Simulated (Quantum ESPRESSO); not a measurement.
## ThSi2: Hubbard U from linear response under several settings

```xyz
3
Lattice="3.9850 0.0000 0.0000 -1.9925 3.4511 0.0000 0.0000 0.0000 4.2200" Properties=species:S:1:pos:R:3 pbc="T T T"
Th    0.0000    0.0000    0.0000
Si    1.9925    1.1504    2.1100
Si    0.0000    2.3007    2.1100
```

All runs used Quantum ESPRESSO 7.5; potentials unnamed-code NC SR PBE actinides with PseudoDojo; k mesh 6 × 6 × 4; given cell; no spin polarisation; cutoff 952 eV; occupations cold, width 0.2 eV.

```tsv
level	projectors	U typed (eV)	q mesh	with V	state	U computed (eV)
PBE+U	ortho-atomic	0.0	2 × 2 × 2	no	metal	Th 1.9
PBE+U	ortho-atomic	2.0	2 × 2 × 2	no	metal	Th 1.7
PBE+U	ortho-atomic	4.0	2 × 2 × 2	no	metal	Th 1.4
PBE+U	ortho-atomic	6.0	2 × 2 × 2	no	metal	?
PBE+U	ortho-atomic	8.0	2 × 2 × 2	no	metal	Th 1.0
```

Q: What stands in the row left open?

A: U computed Th 1.2 eV.

Caveats: all runs use coarse meshes; U without spin polarisation on a metal has little footing; the U is typed as a test and isn't derived for this compound.

For the row left open. Caveat: the k mesh is coarse (spacing up to 0.37 Å⁻¹), so the values aren't converged; U without spin polarisation on a metal has little footing; the U is typed as a test and isn't derived for this compound.

Timing: 5 timed runs behind this (inputs of 3 atoms) took 7.8 to 11 min of wall time each (median 9 min), on 4 MPI ranks of Intel Xeon Platinum 8259CL (Skylake/Cascade Lake). The hosts were shared, so the times are rough.
